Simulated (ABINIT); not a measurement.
Crystal: Li2O.

```xyz
3
Lattice="0.0000 2.3269 2.3269 2.3269 0.0000 2.3269 2.3269 2.3269 0.0000" Properties=species:S:1:pos:R:3 pbc="T T T"
O     0.0000    0.0000    0.0000
Li    1.1634    1.1634    1.1634
Li    3.4903    3.4903    3.4903
```

The cell comes from a database or a generator and needn't be the stable form of this composition.

Base run:

* Program: ABINIT 10.8.3 (patched build)
* Functional: PBE
* Potentials or basis: JTH PAW PBE v2.0
* Cutoff: 626 eV
* k mesh: 10 × 10 × 10
* Occupations: fermi-dirac, width 0.05 eV
* Spin: no spin polarisation

Its results: band gap on the k mesh 4.93 eV, indirect (least direct gap 5.08 eV); pressure -1.7 GPa.

**Question.** The run is repeated on the same cell with these changes: functional from PBE to r2SCAN; cutoff from 626 eV to 762 eV; fine-grid cutoff from 1224.51 eV to 1360.57 eV. What comes out?

**Answer.** Band gap on the k mesh 5.65 eV, indirect (least direct gap 5.79 eV); pressure -4.1 GPa.

Caveats: the PAW data sets were made with another functional, which shifts forces and pressure a little (some runs).

Wall time of the runs with 3 atoms in the input: PBE single point, 16 s; r2SCAN band structure, 2.1 min. They ran on one thread of Arm Neoverse V2. Launch command: `abinit run.abi > log 2>&1`. Each time covers all that its run computed. The hosts were shared with other jobs, which can slow a run.
